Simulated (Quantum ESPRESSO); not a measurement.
CrB2:

```
CELL_PARAMETERS angstrom
2.97000 0.00000 0.00000
-1.48500 2.57210 0.00000
0.00000 0.00000 3.07000
ATOMIC_POSITIONS crystal
Cr 0.00000 0.00000 0.00000
B 0.66667 0.33333 0.50000
B 0.33333 0.66667 0.50000
```

- Program: Quantum ESPRESSO 7.5
- Task: single point
- Functional: PBE
- Potentials or basis: SSSP 1.3 efficiency PBE
- Cutoff: 748 eV
- Density cutoff: 5987 eV
- k mesh: 10 × 10 × 9
- Occupations: fermi-dirac, width 0.05 eV
- Spin: collinear spin, ferromagnetic start
- Starting moments: [3.0, 0.0, 0.0] μB

On this cell: pressure -4.3 GPa; largest force under 0.003 eV/Å; net moment 1.30 μB per cell; site moments Cr +1.24; B -0.02 μB; band gap on the k mesh none (metal or under the smearing width).

The same run follows on a disturbed copy (atoms moved at random, drawn with an rms of 0.05 Å):

```xyz
3
Lattice="2.9700 0.0000 0.0000 -1.4850 2.5721 0.0000 0.0000 0.0000 3.0700" Properties=species:S:1:pos:R:3 pbc="T T T"
Cr   -0.0009    0.0522    0.0087
B     1.4756    0.8775    1.4885
B     0.0186    1.6813    1.5774
```

Task: What does the disturbed cell give?

Result: The energy (extrapolated to zero smearing) moves by +22.3 meV/atom; pressure -3.5 GPa; largest force 1.308 eV/Å; net moment 1.28 μB per cell; site moments Cr +1.20; B -0.01 μB; band gap on the k mesh none (metal or under the smearing width).

Forces on the atoms (eV/Å):
```
Cr   0.039 -0.556 -0.090
B    0.515 -0.554  0.504
B   -0.554  1.110 -0.414
```

Stress tensor (GPa, compression positive):
```
-0.79 -1.48  0.03
-1.48 -4.55 -0.08
 0.03 -0.08 -5.31
```

Caveats: a cell with one magnetic atom can't hold antiferromagnetic order, which such compounds often take.

Time and hardware: of two timed runs behind this (PBE single point; inputs of 3 atoms), the shorter took 75 s of wall time and the longer 7.1 min, on one thread of Arm Neoverse V1. Launch command of the longer: `OMP_NUM_THREADS=1 pw.x -in pw.in > pw.out`. The hosts were shared with other jobs.
